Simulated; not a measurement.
# What DFT gives for NaFeF₃

```xyz
10
Lattice="3.1842 0.0000 0.0000 1.5921 -5.1800 0.0000 0.0000 0.0000 -7.5693" Properties=species:S:1:pos:R:3 pbc="T T T"
Na    3.1842   -2.6345   -5.6769
Na    1.5921   -2.5454   -1.8923
Fe    0.0000    0.0000    0.0000
Fe    0.0000    0.0000   -3.7846
F     1.5921   -4.3077   -5.6769
F     3.1842   -0.8723   -1.8923
F     3.1842   -3.8560   -0.4261
F     1.5921   -1.3240   -4.2108
F     1.5921   -1.3240   -7.1431
F     3.1842   -3.8560   -3.3585
```

The numbers come from plane-wave PAW DFT: PBE, no spin polarisation, 420 eV, 9×9×4 Γ-centred k points, fermi-dirac occupations (width 0.1 eV). Nothing was relaxed.

**Question.** Metal or insulator? Give the gap.

**Answer.** The gap is 0.54 eV, indirect (the least direct gap found is 0.55 eV).

**Question.** Give the Bader charges.

**Answer.** Bader charges in e: Na +0.90, Fe +1.32, F -0.74. In the mean Fe gives up most and F takes most.

**Question.** Which orbitals make up the band edges?

**Answer.** Within 0.7 eV of the edges, the states project mainly on Fe d (94 %) below the gap and on Fe d (84 %) and F p (14 %) above it.

**Question.** Is the cell too large or too small?

**Answer.** The pressure is -9.7 GPa (compression positive), so with the atoms held at these fractions the cell would first shrink; the forces are large, so a full relaxation may end otherwise. The principal stresses -10.8, -9.4, -8.9 GPa differ, so its shape would change too.

**Question.** Describe some of the short contacts.

**Answer.** Fe–F at 2.08 Å: least valence density 0.34 e/Å³ and ELF 0.04 there. Na–F at 2.31 Å: least valence density 0.13 e/Å³ and ELF 0.02 there, a closed-shell (ionic or weak) contact. Both are smooth PAW fields, read partly inside the augmentation spheres.

Origin: a database entry at a rescaled volume. Caveats: no spin polarisation, so a magnetic state may lie lower.

Timing: the run behind this (10 atoms in its input) took 63 s on one thread (processor not recorded). The program was a development build.
